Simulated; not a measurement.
A plane-wave DFT run (scalar-relativistic PAW potentials unless the input names others): input and command.

```yaml
crystal:
  lattice:
    - [3.1799996605, 0.0, 0.0]
    - [-1.5899998303, 2.75396049, 0.0]
    - [0.0, 0.0, 5.166]
  atoms:
    - { symbol: Ga, position: [0.3333333333, 0.6666666667, -0.0580720093] }
    - { symbol: Ga, position: [0.6666666667, 0.3333333333, 0.5] }
    - { symbol: "N", position: [0.3333333333, 0.6666666667, 0.375] }
    - { symbol: "N", position: [0.6666666667, 0.3333333333, 0.875] }
basis:
  ecutwfc: 420
kpoints:
  mp_grid: { grid: [12, 12, 6] }
hamiltonian:
  xc: pbe
scf:
  occupations: { method: gaussian, width: 0.05 }
  algorithm: density_mixing
output:
  forces: true
  eigenvalues: true
  stress: true
```

```bash
dft run input.yaml --threads 2 --pin off --max-ram 5120MiB --backend cpu --events-out ev --progress --plain --runs-dir out
```

Abridged log:
```
Pseudopotentials: kind: paw
Pseudopotential: Ga, paw, valence charge 13, recommended cutoff 420 eV (normal)
Pseudopotential: N, paw, valence charge 5, recommended cutoff 420 eV (normal)
Functional definition: PBE
Crystal: 4 atoms, lattice volume = 45.242 Å³
Basis set: ecut = 420 eV, 881 PW (Γ), exchange–correlation on 48×48×72 points (8 copies of the dense FFT grid, shifted against one another)
Bands: 22, of which v1, the nominal top of the filled ones, is band 18 counted from 1 (17 counted from 0)
Symmetry: 6 space group operations
Space group: P3m1 (ITA 156), of the structure as read, at distance tolerance 3.6e-5 Å
k-points: 100 of 864 (time reversal used)
Initial density: superposition of atomic densities (neutral atoms: chi_scale 0, normalization atom), corrected by the library's trained network
Initial wavefunctions: pseudopotential atomic-orbital guess
Functional: x = pbe(κ = 0.804, μ = 0.21951497), c = pbe(β = 0.06672455)
SCF iter   1: F=—  HF=-8335.173860 eV  |F-HF|=—  |Δ(HF+E_count)|=         —  Δρ=1.45e-3  dr2=8.16e-4  ethr=1.77e-3  ⟨swp⟩=5.3  Hψ=9063  notcnv=0
SCF iter   2: F=—  HF=-8335.174394 eV  |F-HF|=—  |Δ(HF+E_count)|=   5.33e-4  Δρ=7.80e-4  dr2=2.60e-4  ethr=2.27e-6  ⟨swp⟩=2.0  Hψ=4638  notcnv=0
SCF iter   3: F=—  HF=-8335.174576 eV  |F-HF|=—  |Δ(HF+E_count)|=   1.82e-4  Δρ=3.30e-4  dr2=4.56e-5  ethr=7.22e-7  ⟨swp⟩=2.0  Hψ=3496  notcnv=0
SCF iter   4: F=—  HF=-8335.174564 eV  |F-HF|=—  |Δ(HF+E_count)|=   1.14e-5  Δρ=1.10e-4  dr2=5.28e-6  ethr=1.27e-7  ⟨swp⟩=2.0  Hψ=3900  notcnv=0
SCF iter   5: F=—  HF=-8335.174569 eV  |F-HF|=—  |Δ(HF+E_count)|=   5.07e-6  Δρ=5.34e-5  dr2=1.23e-6  ethr=1.47e-8  ⟨swp⟩=2.8  Hψ=3908  notcnv=0
SCF iter   6: F=—  HF=-8335.174570 eV  |F-HF|=—  |Δ(HF+E_count)|=   7.84e-7  Δρ=1.56e-5  dr2=1.23e-7  ethr=3.42e-9  ⟨swp⟩=2.7  Hψ=3728  notcnv=0
SCF iter   7: F=-8335.174570 eV  HF=-8335.174570 eV  |F-HF|=1.22e-8  |Δ(HF+E_count)|=   1.26e-7  Δρ=5.94e-6  dr2=1.29e-8  ethr=2.78e-10  ⟨swp⟩=4.9  Hψ=9349  notcnv=0
SCF 1 converged in 7 iterations: F = -8335.174570 eV  dr2 = 1.29e-8
SCF converged after 7 iterations
Free energy (F): -8335.174570 eV
Harris-Foulkes:  -8335.174570 eV  (|F-HF|=1.22e-8)
Internal energy: -8335.174570 eV  (E = F + TS)
E sigma→0 (E₀):  -8335.174570 eV
Fermi energy:    10.886228 eV
--- Forces (eV/Å), atoms counted from 1 ---
  atom   1  Ga     0.00000000     0.00000000     3.44867181
  atom   2  Ga     0.00000000     0.00000000    -2.47416878
  atom   3  N      0.00000000     0.00000000    -0.36066594
  atom   4  N      0.00000000     0.00000000    -0.61386690
--- Stress (GPa, compression-positive) ---
       14.229625       0.000000       0.000000
        0.000000      14.229625       0.000000
        0.000000       0.000000       5.106102
  P = ⅓ Tr σ = 11.1885 GPa (111.885 kbar)
```

Apart from outputs and empty bands, the input differs from a reference run on usual settings in scf.algorithm: not typed → "density_mixing". The reference, at the same geometry (not necessarily relaxed), gave pressure 11.19 GPa, largest force 3.449 eV/Å, gap on the mesh 1.48 eV. This run converged in 7 SCF iterations (reference: 7) with an energy at zero smearing within 0.01 meV/atom of the reference's, pressure 11.19 GPa, largest force 3.449 eV/Å, gap on the mesh 1.48 eV.

It took 3.2 s on 2 threads of Intel(R) Xeon(R) Platinum 8488C (Sapphire Rapids) (shared host), peak memory 0.43 GiB.